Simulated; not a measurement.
TaSe2 under changes of volume

One of the cells (23.469 Å³/atom); the others are scaled copies at fixed shape and fractional positions:

```xyz
3
Lattice="3.5098 0.0000 0.0000 -1.7549 3.0396 0.0000 0.0000 0.0000 6.5996" Properties=species:S:1:pos:R:3 pbc="T T T"
Ta    0.0000    0.0000    0.0000
Se    0.0000    2.0264    1.6275
Se    1.7549    1.0132    4.9721
```

The cell is a database's computed one.

```yaml
Program: an electronic-structure code
Functional: LDA
Potentials_or_basis: all-electron LAPW, scalar-relativistic
Cutoff: 271 eV (chosen from the basis error)
Basis_error_allowed: 0.002 eV/atom
k_mesh: 9 × 9 × 4
Occupations: fermi-dirac, width 0.05 eV
Spin: no spin polarisation
```

```csv
volume (Å³/atom),energy over the lowest point (meV/atom),pressure (GPa),largest force (eV/Å)
22.061,0.80,1.5,0.747
22.531,0.00,-0.9,0.407
23.000,5.86,-3.0,0.093
23.469,17.70,-5.0,0.197
23.939,34.82,-6.7,0.467
24.408,?,?,?
24.878,83.20,-9.6,0.946
```

Task: What does the run at 24.408 Å³/atom give?

Result: Energy over the lowest point 56.85 meV/atom; pressure -8.3 GPa; largest force 0.716 eV/Å.

Worked out: A Birch-Murnaghan fit of order 3 (a polynomial in V^(-2/3)) to the other rows has its minimum at 22.35 Å³/atom with B0 = V·E''(V) = 112 GPa and B' = 4.1 at fixed shape and positions, which overstates the stiffness. It gives 56.83 meV/atom at 24.408 Å³/atom, against the run's 56.85, and -dE/dV = -8.3 GPa, against -8.3.

Energies are extrapolated to zero smearing.

The runs don't all hold the same shells in valence.

Run times: 7 timed runs behind this (LDA single point; inputs of 3 atoms) needed 18 to 20 s of wall time each (median 19 s), on 2 threads of Arm Neoverse V2. Launch command: `dft run input.yaml --threads 2 --pin off --max-ram 8192MiB --backend cpu --events-out ev --progress --plain --runs-dir out`. The hosts were shared, and the program was a development build.
